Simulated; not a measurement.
# BePd: a relaxation

Wanted: a converged relaxation for BePd, and a check of what comes out. The structure is shown as the input types it.

Program: an electronic-structure code. Level of theory: DFT, LDA, PAW with the program's default frozen-core files, scalar-relativistic; relaxation of cell and atoms. These are calculated values, not measurements.

### 1 The system as given

It takes space group Pm-3m (No. 221, cubic). Conventional cell: a = 2.813 Å, b = 2.813 Å, c = 2.813 Å, α = 90.00°, β = 90.00°, γ = 90.00°. Be (site symmetry m-3m) is surrounded by 8 Pd at 2.44 Å. Pd (site symmetry m-3m) is surrounded by 8 Be at 2.44 Å.

Coordinates:

```
CELL_PARAMETERS angstrom
2.81300 0.00000 0.00000
0.00000 2.81300 0.00000
0.00000 0.00000 2.81300
ATOMIC_POSITIONS crystal
Be 0.00000 0.00000 0.00000
Pd 0.50000 0.50000 0.50000
```

### 2 The run

input.yaml

```yaml
crystal:
  lattice:
    - [2.813, 0.0, 0.0]
    - [0.0, 2.813, 0.0]
    - [0.0, 0.0, 2.813]
  atoms:
    - { symbol: Be, position: [0.0, 0.0, 0.0] }
    - { symbol: Pd, position: [0.5, 0.5, 0.5] }
kpoints:
  mp_grid: { grid: [14, 14, 14] }
scf:
  occupations: { method: fermi_dirac, width: 0.08 }
  max_iter: 80
hamiltonian:
  xc: lda
  pseudopotentials: { kind: paw }
relax:
  f_tol: 0.002
  max_steps: 80
  cell: {}
output:
  forces: true
  stress: true
basis:
  ecutrho_ratio: 2
```

Started as:

```bash
> dft run input.yaml --threads 1 --pin off --max-ram 3072MiB --backend cpu --events-out ev --progress --plain --runs-dir out
```

**Question.** How will this run end, and is anything wrong with its input?

This run ends as converged, with warnings (cutoff below recommended). Its log warns: «basis.ecutrho_ratio = 2 (ecutrho = 840 eV) is below the records' recommended 1680 eV»

The suspect setting: basis.ecutrho_ratio is 2. What could go wrong: density grid too coarse. The run converged, but that does not make its result sound.

Run again and compare: delete basis.ecutrho_ratio (the default then holds).

Of two timed runs behind this (inputs of 2 atoms), the shorter took 9.2 s of wall time and the longer 12 s, on one thread of Arm Neoverse V2. Of these: LDA relaxation, 9.2 s. The hosts were shared with other jobs. The program was a development build.
